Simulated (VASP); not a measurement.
# Nb3Si (Pm-3m) in VASP: notebook

The runs below take Nb3Si through single point, with PBEsol.

All numbers are computed with VASP 6.6.1; they aren't measurements. Logs are shortened: lines on timing, memory, paths and dates and some standing lists are left out, and cuts for length are marked.

### 1 Starting point

It takes space group Pm-3m (No. 221, cubic). Conventional cell: a = 4.220 Å, b = 4.220 Å, c = 4.220 Å, α = 90.00°, β = 90.00°, γ = 90.00°. Nb (site symmetry 4/mmm) has 8 Nb at 2.98 Å and 4 Si at 2.98 Å as nearest neighbours. Around Si (site symmetry m-3m) lie 12 Nb at 2.98 Å.

### 2 Single point, PBEsol

INCAR

```
SYSTEM = Nb3Si
  PREC = Accurate
  ENCUT = 520
  EDIFF = 1E-6
  ISMEAR = 1
  SIGMA = 0.1
  LREAL = .False.
  LASPH = .True.
  NELM = 100
  ALGO = Fast
  ISIF = 2
  LWAVE = .False.
  LCHARG = .False.
  GGA = PS
  NBANDS = 30
```

KPOINTS

```
regular mesh
0
Gamma
  7 7 7
  0 0 0
```

POSCAR

```
Nb3Si
1.0
    4.2200000000      0.0000000000      0.0000000000
    0.0000000000      4.2200000000      0.0000000000
    0.0000000000      0.0000000000      4.2200000000
Nb Si
3 1
Direct
    0.0000000000      0.5000000000      0.5000000000
    0.5000000000      0.0000000000      0.5000000000
    0.5000000000      0.5000000000      0.0000000000
    0.0000000000      0.0000000000      0.0000000000
```

Potentials or basis: VASP PAW PBE potentials, release 64 (Nb_sv, Si).

Command:

```
$ cat potpaw_PBE.64/Nb_sv/POTCAR potpaw_PBE.64/Si/POTCAR > POTCAR
$ mpirun -np 1 vasp_std > vasp.out
```

OUTCAR:

```text
SYSTEM = Nb3Si
   PREC = Accurate
   ENCUT = 520
   EDIFF = 1E-6
   ISMEAR = 1
   LREAL = .False.
   LASPH = .True.
   NELM = 100
   ISIF = 2
   GGA = PS

 ion  position               nearest neighbor table
   1  0.000  0.500  0.500-   2 2.98   3 2.98   4 2.98   3 2.98   4 2.98   2 2.98   4 2.98   4 2.98
                             2 2.98   3 2.98   3 2.98   2 2.98
   2  0.500  0.000  0.500-   1 2.98   3 2.98   4 2.98   3 2.98   4 2.98   1 2.98   3 2.98   3 2.98
                             1 2.98   4 2.98   4 2.98   1 2.98
   3  0.500  0.500  0.000-   1 2.98   2 2.98   4 2.98   1 2.98   2 2.98   2 2.98   4 2.98   2 2.98
                             1 2.98   4 2.98   1 2.98   4 2.98
   4  0.000  0.000  0.000-   1 2.98   2 2.98   3 2.98   1 2.98   2 2.98   1 2.98   3 2.98   1 2.98
                             2 2.98   3 2.98   2 2.98   3 2.98

  LATTYP: Found a simple cubic cell.
 ALAT       =     4.2200000000

  Lattice vectors:

 A1 = (   4.2200000000,   0.0000000000,   0.0000000000)
 A2 = (   0.0000000000,   4.2200000000,   0.0000000000)
 A3 = (   0.0000000000,   0.0000000000,   4.2200000000)

Analysis of symmetry for initial positions (statically):
=====================================================================
 Subroutine PRICEL returns:
 Original cell was already a primitive cell.

 Routine SETGRP: Setting up the symmetry group for a
 simple cubic supercell.

 Subroutine GETGRP returns: Found 48 space group operations
 (whereof 48 operations were pure point group operations)
 out of a pool of 48 trial point group operations.

The static configuration has the point symmetry O_h .

Analysis of symmetry for dynamics (positions and initial velocities):
=====================================================================
 Subroutine PRICEL returns:
 Original cell was already a primitive cell.

 Routine SETGRP: Setting up the symmetry group for a
 simple cubic supercell.

 Subroutine GETGRP returns: Found 48 space group operations
 (whereof 48 operations were pure point group operations)
 out of a pool of 48 trial point group operations.

The dynamic configuration has the point symmetry O_h .

 Subroutine INISYM returns: Found 48 space group operations
 (whereof 48 operations are pure point group operations),
 and found     1 'primitive' translations

----------------------------------------------------------------------------------------

                                     Primitive cell

  volume of cell :      75.1514

  direct lattice vectors                    reciprocal lattice vectors
     4.220000000  0.000000000  0.000000000     0.236966825  0.000000000  0.000000000
     0.000000000  4.220000000  0.000000000     0.000000000  0.236966825  0.000000000
     0.000000000  0.000000000  4.220000000     0.000000000  0.000000000  0.236966825

  length of vectors
     4.220000000  4.220000000  4.220000000     0.236966825  0.236966825  0.236966825

  position of ions in fractional coordinates (direct lattice)
     0.000000000  0.500000000  0.500000000
     0.500000000  0.000000000  0.500000000
     0.500000000  0.500000000  0.000000000
     0.000000000  0.000000000  0.000000000

  ion indices of the primitive-cell ions
   primitive index   ion index
                 1           1
                 2           2
                 3           3
                 4           4

----------------------------------------------------------------------------------------

 KPOINTS: regular mesh

Automatic generation of k-mesh.
 Grid dimensions read from file:
 generate k-points for:    7    7    7

 Generating k-lattice:

  Cartesian coordinates                     Fractional coordinates (reciprocal lattice)
     0.033852404  0.000000000  0.000000000     0.142857143  0.000000000  0.000000000
     0.000000000  0.033852404  0.000000000     0.000000000  0.142857143  0.000000000
     0.000000000  0.000000000  0.033852404     0.000000000  0.000000000  0.142857143

  Length of vectors
     0.033852404  0.033852404  0.033852404

  Shift w.r.t. Gamma in fractional coordinates (k-lattice)
     0.000000000  0.000000000  0.000000000

 Subroutine IBZKPT returns following result:
 ===========================================

 Found     20 irreducible k-points:

 Following reciprocal coordinates:
            Coordinates               Weight
  0.000000  0.000000  0.000000      1.000000
  0.142857  0.000000  0.000000      6.000000
  0.285714  0.000000  0.000000      6.000000
  0.428571  0.000000  0.000000      6.000000
  0.142857  0.142857  0.000000     12.000000
  0.285714  0.142857  0.000000     24.000000
[... 12 lines left out ...]
  0.428571  0.428571  0.285714     24.000000
  0.428571  0.428571  0.428571      8.000000
   k-points           NKPTS =     20   k-points in BZ     NKDIM =     20   number of bands    NBANDS=     30
   number of dos      NEDOS =    301   number of ions     NIONS =      4
   total plane-waves  NPLWV =  32768
   dimension x,y,z NGX =    32 NGY =   32 NGZ =   32
   dimension x,y,z NGXF=    64 NGYF=   64 NGZF=   64
   ions per type =               3   1
   NGX,Y,Z   is equivalent  to a cutoff of  12.61, 12.61, 12.61 a.u.
   NGXF,Y,Z  is equivalent  to a cutoff of  25.21, 25.21, 25.21 a.u.
 SYSTEM =  Nb3Si
   PREC   = accura    normal or accurate (medium, high low for compatibility)
   ISTART =      0    job   : 0-new  1-cont  2-samecut
   ICHARG =      2    charge: 1-file 2-atom 10-const
   ISPIN  =      1    spin polarized calculation?
   LNONCOLLINEAR =      F non collinear calculations
   LSORBIT =      F    spin-orbit coupling
   LASPH  =      T    aspherical Exc in radial PAW
   ENCUT  =  520.0 eV  38.22 Ry    6.18 a.u.   7.85  7.85  7.85*2*pi/ulx,y,z
   NELM   =    100;   NELMIN=  2; NELMDL= -5     # of ELM steps
   EDIFF  = 0.1E-05   stopping-criterion for ELM
   LREAL  =      F    real-space projection
   EDIFFG = 0.1E-04   stopping-criterion for IOM
   NSW    =      0    number of steps for IOM
   IBRION =     -1    ionic relax: 0-MD 1-quasi-New 2-CG
   NFREE  =      0    steps in history (QN), initial steepest desc. (CG)
   ISIF   =      2    stress and relaxation
   ISYM   =      2    0-nonsym 1-usesym 2-fastsym
   POTIM  = 0.5000    time-step for ionic-motion
   TEBEG  =    0.0;   TEEND  =   0.0 temperature during run
   PSTRESS=    0.0 pullay stress
   NELECT =      43.0000    total number of electrons
   NUPDOWN=      -1.0000    fix difference up-down
   EMIN   =  10.00;   EMAX   =-10.00  energy-range for DOS
   EFERMI =   0.00;   METHOD = LEGACY
   ISMEAR =     1;   SIGMA  =   0.10  broadening in eV -4-tet -1-fermi 0-gaus
   EFERMI_NEDOS =   21; number of points for ismear=-14 and -15
   IALGO  =     68    algorithm
   IMIX   =      4    mixing-type and parameters
     AMIX     =   0.40;   BMIX     =  1.00
     AMIX_MAG =   1.60;   BMIX_MAG =  1.00
  volume/ion in A,a.u.               =      18.79       126.79
  Fermi-wavevector in a.u.,A,eV,Ry     =   1.359101  2.568329 25.132092  1.847157
  Thomas-Fermi vector in A             =   2.485878
   LORBIT       =      0    0 simple, 1 ext, 2 COOP (PROOUT), +10 PAW based schemes
   GGA     = PS    functional components
   LHFCALC =     F    Hartree Fock is set to
   AEXX    =    0.0000 exact exchange contribution
   IVDW    =     0    specifies the selected vdW correction
   LEPSILON=     F    determine dielectric tensor
   LRPA    =     F    only Hartree local field effects (RPA)
 non-spin polarized calculation
 RMM-DIIS sequential band-by-band and
 Methfessel and Paxton  Order N= 1 SIGMA  =   0.10
  energy-cutoff  :      520.00
  volume of cell :       75.15
 maximum number of plane-waves:      2038
 NGX is ok and might be reduce to    32
   NGX = 15   NGY = 15   NGZ = 15

 number of electron      43.0000007 magnetization

 Free energy of the ion-electron system (eV)
  ---------------------------------------------------
  ext. energy  EPLUGINS =         0.00000000
  ---------------------------------------------------
  free energy    TOTEN  =       -39.02479138 eV

  energy without entropy =      -39.02250746  energy(sigma->0) =      -39.02403008

 E-fermi :   9.6771     XC(G=0): -11.8735

 val. band max:        9.6701995921   @ k =   0.4286   0.4286   0.4286
 cond. band min:       9.7026223183   @ k =   0.2857   0.2857   0.1429
 fundamental gap:      0.0324227262
 Fermi energy:         9.6770595254

 k-point     1 :       0.0000    0.0000    0.0000
  band No.  band energies     occupation
      1     -44.9465      2.00000
      2     -44.7551      2.00000
      3     -44.7551      2.00000
      4     -21.3143      2.00000
      5     -21.3143      2.00000
      6     -21.3143      2.00000
[... 22 lines left out ...]
     29      14.3566      0.00000
     30      15.0040      0.00000

 k-point     2 :       0.1429    0.0000    0.0000
  band No.  band energies     occupation
      1     -44.9381      2.00000
      2     -44.7635      2.00000
      3     -44.7550      2.00000
      4     -21.2924      2.00000
      5     -21.2924      2.00000
      6     -21.2818      2.00000
[... 22 lines left out ...]
     29      14.1547      0.00000
     30      14.3104      0.00000

 k-point     3 :       0.2857    0.0000    0.0000
  band No.  band energies     occupation
      1     -44.9155      2.00000
      2     -44.7863      2.00000
      3     -44.7548      2.00000
      4     -21.2351      2.00000
      5     -21.2351      2.00000
      6     -21.1900      2.00000
[... 22 lines left out ...]
     29      13.6637      0.00000
     30      13.7660      0.00000

 k-point     4 :       0.4286    0.0000    0.0000
  band No.  band energies     occupation
      1     -44.8886      2.00000
      2     -44.8133      2.00000
      3     -44.7546      2.00000
      4     -21.1741      2.00000
      5     -21.1741      2.00000
      6     -21.0666      2.00000
[... 484 lines left out ...]
     29      13.5931      0.00000
     30      13.9021      0.00000

 k-point    19 :       0.4286    0.4286    0.2857
  band No.  band energies     occupation
      1     -44.8322      2.00000
      2     -44.8148      2.00000
      3     -44.8069      2.00000
      4     -21.4134      2.00000
      5     -21.2801      2.00000
      6     -21.2127      2.00000
[... 22 lines left out ...]
     29      13.2840      0.00000
     30      13.7164      0.00000

 k-point    20 :       0.4286    0.4286    0.4286
  band No.  band energies     occupation
      1     -44.8241      2.00000
      2     -44.8145      2.00000
      3     -44.8145      2.00000
      4     -21.4871      2.00000
      5     -21.2814      2.00000
      6     -21.2775      2.00000
[... 22 lines left out ...]
     29      12.7272      0.00000
     30      14.1966      0.00000

------------------------ aborting loop because EDIFF is reached ----------------------------------------

  FORCE on cell =-STRESS in cart. coord.  units (eV):
  Direction    XX          YY          ZZ          XY          YZ          ZX
  --------------------------------------------------------------------------------------
  -------------------------------------------------------------------------------------
  Total       -9.5460186     -9.5460186     -9.5460186     -0.0000000      0.0000000      0.0000000
  in kB     -203.5145697   -203.5145697   -203.5145697     -0.0000000      0.0000000      0.0000000
  external PRESSURE =    -203.5145697 kB  Pullay stress =       0.0000000 kB

 VOLUME and BASIS-vectors are now :
 -----------------------------------------------------------------------------
  energy-cutoff  :      520.00
  volume of cell :       75.15
      direct lattice vectors                 reciprocal lattice vectors
     4.220000000  0.000000000  0.000000000     0.236966825  0.000000000  0.000000000
     0.000000000  4.220000000  0.000000000     0.000000000  0.236966825  0.000000000
     0.000000000  0.000000000  4.220000000     0.000000000  0.000000000  0.236966825

 POSITION                                       TOTAL-FORCE (eV/Angst)
 -----------------------------------------------------------------------------------
      0.00000      2.11000      2.11000         0.000000      0.000000      0.000000
      2.11000      0.00000      2.11000         0.000000      0.000000      0.000000
      2.11000      2.11000      0.00000         0.000000      0.000000      0.000000
      0.00000      0.00000      0.00000         0.000000      0.000000      0.000000
 -----------------------------------------------------------------------------------
    total drift:                                0.000000     -0.000000     -0.000000

  FREE ENERGIE OF THE ION-ELECTRON SYSTEM (eV)
  ---------------------------------------------------
  free  energy   TOTEN  =       -39.0247913826 eV

  energy  without entropy=      -39.0225074614  energy(sigma->0) =      -39.02403008
```

Wall time 59 s (1 thread of Intel Xeon Platinum 8488C (Sapphire Rapids), shared host); peak memory 0.19 GiB.

What came out:

| Property | Result |
| --- | --- |
| Free energy | -39.0248 eV |
| Pressure | -20.4 GPa |
| Band gap on the k mesh | none (metal or under the smearing width) |

Levels at points of the mesh, in eV from the Fermi level:
```tsv
k point	band 19	band 20	band 21	band 22	band 23	band 24	band 25	band 26
(0.00, 0.00, 0.00)	-2.34	-0.26	-0.26	-0.26	1.49	1.49	1.49	3.49
```

Caveat: so large a pressure means that the cell lies far from this level's equilibrium, or that cutoff or potentials fall short; the potentials were made for another functional, which shifts forces and pressure.

### 3 Single point, PBEsol

INCAR

```
PREC = Accurate ; ENCUT = 520
EDIFF = 1E-6 ; ISMEAR = 1
SIGMA = 0.1 ; LREAL = F
LASPH = T ; NELM = 100
ALGO = Normal ; ISIF = 2
LWAVE = F ; LCHARG = T
GGA = PS ; LELF = T
LVHAR = T ; NBANDS = 30
```

KPOINTS

```
regular mesh
0
Gamma
  7 7 7
```

POSCAR is that of step 2.

Potentials or basis: VASP PAW PBE potentials, release 64 (Nb_sv, Si).

Command:

```
$ cat potpaw_PBE.64/Nb_sv/POTCAR potpaw_PBE.64/Si/POTCAR > POTCAR
$ mpirun -np 1 vasp_std > vasp.out
```

Run time: 47 s. Hardware: 1 thread of Intel Xeon Platinum 8488C (Sapphire Rapids), shared host; peak memory 0.19 GiB.

Results (log left out):

```
Free energy            : -39.0248 eV
Pressure               : -20.4 GPa
Band gap on the k mesh : none (metal or under the smearing width)
```

Levels at points of the mesh, in eV from the Fermi level:
| k point | band 20 | band 21 | band 22 | band 23 | band 24 | band 25 |
| --- | --- | --- | --- | --- | --- | --- |
| (0.00, 0.00, 0.00) | -0.26 | -0.26 | -0.26 | 1.50 | 1.50 | 1.50 |

Caveat: so large a pressure means that the cell lies far from this level's equilibrium, or that cutoff or potentials fall short; the potentials were made for another functional, which shifts forces and pressure.
